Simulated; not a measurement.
ZrO2:

```
Zr O
1.0
     4.86771    0.00000    0.00000
     0.00000    4.86771    0.00000
     0.00000    0.00000    3.25880
Zr O
2 4
Direct
  0.50000 0.50000 0.50000
  0.00000 0.00000 0.00000
  0.30560 0.69440 0.00000
  0.80560 0.80560 0.50000
  0.19440 0.19440 0.50000
  0.69440 0.30560 0.00000
```

Measurements of this composition are mostly on another form, of space group No. 14.

Base run:

| Property | Result |
| --- | --- |
| Program | unnamed code |
| Functional | r2SCAN |
| Potentials or basis | all-electron LAPW, scalar-relativistic |
| Cutoff | 317 eV |
| Density cutoff | 1268 eV |
| Basis error allowed | 0.002 eV/atom |
| k mesh | 6 × 6 × 8 |
| Occupations | fermi-dirac, width 0.05 eV |
| Spin | no spin polarisation |

Its results: band gap on the k mesh 4.12 eV, direct; pressure -0.2 GPa; largest force 0.030 eV/Å.

**Question.** The run is repeated on the same cell with these changes: functional from r2SCAN to PBEsol. What comes out?

**Answer.** Band gap on the k mesh 3.54 eV, indirect (least direct gap 3.55 eV); pressure -2.8 GPa; largest force 0.063 eV/Å.

r2SCAN gives the wider gap, since meta-GGAs in the generalised Kohn-Sham scheme recover part of the derivative discontinuity.

Not every run made on this cell is shown here.

Wall time of the runs with 6 atoms in the input: PBEsol band structure, 13 s; r2SCAN band structure, 14 s. They ran on 4 threads of Intel Xeon 6975P-C (Granite Rapids). Launch command: `dft run input.yaml --threads 4 --pin off --max-ram 12288MiB --backend cpu --events-out ev --progress --plain --runs-dir out`. This isn't a like-for-like benchmark. The hosts were shared, and the program was a development build.
